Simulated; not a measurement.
HgS: a scan of SCF settings

We look at HgS: an experimental structure (space group F-43m), with 2 atoms per cell. Source: COD entry 9008848; it may be a high-temperature, high-pressure or metastable form.

```
Hg S
1.0
     0.00000    2.92585    2.92585
     2.92585    0.00000    2.92585
     2.92585    2.92585    0.00000
Hg S
1 1
Direct
  0.00000 0.00000 0.00000
  0.75000 0.75000 0.75000
```

Site labels below count the atoms in this order, from 1.

All numbers below come from DFT, PBE, PAW, plane waves, scalar-relativistic (development build ahead of 0.2.0).

* Plane-wave cutoff: 420 eV
* k-point mesh: 6×6×6 (Γ-centred)
* Occupations: Fermi–Dirac smearing, 0.05 eV
* Valence electrons: 26
* Spin: off

The starting density is a sum of atomic densities corrected by a trained network, so it is already close to self-consistency.

Launched as:
```sh
dft run input.yaml --threads 2 --pin off --max-ram 5120MiB --backend cpu --events-out ev --progress --plain --runs-dir out
```

Machine: 2 threads of Arm Neoverse V1 (shared host).

Each row changes the named settings. The search for lower states is off throughout, and rows that name a mixer don't switch to direct minimisation unless they say so. “A, then B” is a new run with the settings A changed by B. Counts include iterations that the program adds to test a close or to solve more bands, and some failed runs stop two short of their limit.

```tsv
settings	iteration limit	outcome	wall time (s)	result against the default run
default SCF settings	default	converged in 6 iterations	1	reference
linear mixing, β 0.7, Kerker	100	converged in 10 iterations	0.85	the same free energy
iteration limit 5	5	converged in 5 iterations	0.8	the same free energy
linear mixing, β 0.4, Kerker	100	converged in 17 iterations	1.1	the same free energy
iteration limit 15	15	converged in 6 iterations	1.3	the same free energy
Broyden, β 0.3, preconditioner Kerker	100	converged in 7 iterations	0.81	the same free energy
misspelt key scf.mixing.betta	default	input refused	0.02	YAML parse error: error: line 19 column 13: unknown field `betta`, expected one of algorithm, preconditioner, beta, beta_mag, beta_mag_transverse, tau, ndim, q_tf, eps_inf, rho_ref, vacuum_switching, restart, globalisation, [...]
one k-point (Gamma), no switch to direct minimisation	100	converged in 10 iterations	0.4	free energy shifted by +5171 meV/atom, pressure 56.5 GPa against 4.3
density-residual threshold 1e-3 eV	default	converged in 6 iterations	0.78	the same free energy, the program's other tests kept it going past the loose threshold
density-residual threshold 1e-2 eV	default	converged in 6 iterations	0.78	the same free energy, the program's other tests kept it going past the loose threshold
2 bands beyond the filled ones	100	converged in 6 iterations	0.75	the same free energy
```

With the default settings (MSR1 mixing, preconditioner none) the run converges, with no gap on the k-mesh. At the default threshold and band count the same state takes 5 iterations at best (“iteration limit 5”) and 17 at worst (“linear mixing, β 0.4, Kerker”). 1 of 11 runs gave no result.
